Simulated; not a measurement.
# GeP (I4mm): equation of state and elastic constants

An exercise on one series of results from a longer session: the logs are not shown, and one member is left open.

Method: DFT PBEsol, scalar-relativistic, plane waves, PAW.

### The system as given

Symmetry: I4mm, No. 107, tetragonal system. Conventional cell: a = 3.526 Å, b = 3.526 Å, c = 5.612 Å, α = 90.00°, β = 90.00°, γ = 90.00°. Ge (site symmetry 4mm) is surrounded by 5 P at 2.38 to 2.53 Å. P (site symmetry 4mm) has 5 Ge at 2.38 to 2.53 Å as nearest neighbours.

Coordinates:

```
Ge P
1.0
    -1.76277    1.76277    2.80607
     1.76277   -1.76277    2.80607
     1.76277    1.76277   -2.80607
Ge P
1 1
Cartesian
  0.0000 0.0000 0.0060
  0.0000 0.0000 2.3904
```

An earlier run at PBEsol left this cell at 17.439 Å³/atom and 0.01 GPa (12×12×12 mesh).

Volume factors to run: 0.980, 1.020, 0.960, 1.040.

Set-up of the first run:

Contents of input.yaml:

```yaml
crystal:
  lattice:
    - [-1.7509388172, 1.7509388172, 2.7872370503]
    - [1.7509388172, -1.7509388172, 2.7872370503]
    - [1.7509388172, 1.7509388172, -2.7872370503]
  atoms:
    - { symbol: Ge, position: [0.0010602259, 0.0010602259, 0.0] }
    - { symbol: P, position: [0.4259397741, 0.4259397741, 0.0] }
basis:
  ecutwfc: 420
  ecutrho_ratio: 4
kpoints:
  mp_grid: { grid: [12, 12, 12] }
hamiltonian:
  xc: pbesol
scf:
  occupations: { method: gaussian, width: 0.05 }
output:
  forces: true
  stress: true
  eigenvalues: true
relax:
  f_tol: 0.01
  max_steps: 40
  cell: { stress_tol: 0.1, fix: [volume] }
```

Among the steps run: At 0.980 of the relaxed volume; Volume × 1.020; Scaling the volume by 0.960; Volume × 1.040.

One of the session's tables, all rows but one given; the rest of the session is left out.

| volume (Å³/atom) | energy (meV/atom) | pressure (GPa) |
| --- | --- | --- |
| 16.741 | 8.09 | 3.89 |
| 17.090 | ? | ? |
| 17.439 | 0.00 | 0.01 |
| 17.788 | 1.50 | -1.38 |
| 18.136 | 6.10 | -2.87 |

Q: Estimate the row for volume (Å³/atom) = 17.090 from the others.

Worked estimate for «energy (meV/atom)». A straight line through the neighbours (16.741, 8.09) and (17.439, 0.00) gives 8.09 + (0.00 − 8.09) × (17.090 − 16.741) / (17.439 − 16.741) = 4.04; a parabola fitted to 3 rows on both sides gives 2.20.

As computed: energy (meV/atom): 1.93; pressure (GPa): 1.83. In «energy (meV/atom)» the line misses by +2.11 and the parabola by +0.27.

volume (Å³/atom), energy (meV/atom) and a bar:
```
    16.74        8.1 ##############################
    17.09        1.9 #######
    17.44        0.0 
    17.79        1.5 ######
    18.14        6.1 #######################
```

Wall-clock times with 2 atoms in the input, where recorded: PBEsol single point, 16 s; PBEsol fixed-volume relaxation (4 runs), 15 to 18 s each; PBEsol elastic-constant run, 2.5 min. They ran on 4 threads (processor not recorded). The times give a sense of scale, and aren't a controlled comparison. The program was a development build.
